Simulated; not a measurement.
# Step by step: LuTe, relaxation of cell and atoms

The calculation used DFT, r2SCAN, all-electron LAPW, scalar-relativistic.

Command: `dft run input.yaml --threads 1 --pin off --max-ram 2048MiB --backend cpu --events-out ev --progress --plain --runs-dir out` The run took 38 s on 1 thread of AMD EPYC 9R45 (Zen 5), on a shared host.

```yaml
crystal:
  lattice:
    - [0.0, 2.9503918809, 2.9503918809]
    - [2.9503918809, 0.0, 2.9503918809]
    - [2.9503918809, 2.9503918809, 0.0]
  atoms:
    - { symbol: Lu, position: [0.0, 0.0, 0.0] }
    - { symbol: Te, position: [0.5, 0.5, 0.5] }
kpoints:
  mp_grid: { grid: [10, 10, 10] }
scf:
  occupations: { method: fermi_dirac, width: 0.05 }
hamiltonian:
  xc: r2scan
  pseudopotentials: { kind: all_electron, lapw: { basis_error: 0.001 } }
output:
  forces: true
  stress: true
relax:
  f_tol: 0.005
  max_steps: 80
  cell: {}
```

No spin–orbit coupling, which matters for the heavy atoms here.

The cell comes from COD entry 1538178, which wasn't checked; take it as a given geometry. The listed cell was then made from it by scaling, straining or moving an atom.

Each frame lists the cell vectors (Å), then Cartesian positions (Å); symmetry keeps all forces zero. Free energies count from the first step, -581197.3939 eV.

The walk took 5 evaluations in all; steps that aren't listed are left out.

Step 1: E = 0.0 meV, P = 4.85 GPa

```
cell 0.0000 2.9504 2.9504 2.9504 0.0000 2.9504 2.9504 2.9504 0.0000
Lu    0.0000    0.0000    0.0000
Te    2.9504    2.9504    2.9504
```

Step 2:

```
cell 0.0000 3.0806 3.0806 3.0806 0.0000 3.0806 3.0806 3.0806 0.0000
Lu    0.0000    0.0000    0.0000
Te    3.0806    3.0806    3.0806
```

Step 3: E = -45.2 meV, P = -0.29 GPa

```
cell 0.0000 3.0139 3.0139 3.0139 0.0000 3.0139 3.0139 3.0139 0.0000
Lu    0.0000    0.0000    0.0000
Te    3.0139    3.0139    3.0139
```

**Question.** Give the energy, pressure of step 2.

**Answer.** E = +10.5 meV, P = -4.26 GPa, step rejected
```
Lu    0.0000    0.0000    0.0000
Te    3.0806    3.0806    3.0806
```

**Question.** How does the relaxation end?

**Answer.** It converges, with a = 6.020 Å, b = 6.020 Å, c = 6.020 Å, α = 90.00°, β = 90.00°, γ = 90.00° (conventional cell, space group Fm-3m). The last solve (on a basis chosen afresh for the final cell, so its energy is not quite comparable) gives E = -45.4 meV, P = -0.01 GPa:
```
cell 0.0000 3.0099 3.0099 3.0099 0.0000 3.0099 3.0099 3.0099 0.0000
Lu    0.0000    0.0000    0.0000
Te    3.0099    3.0099    3.0099
```
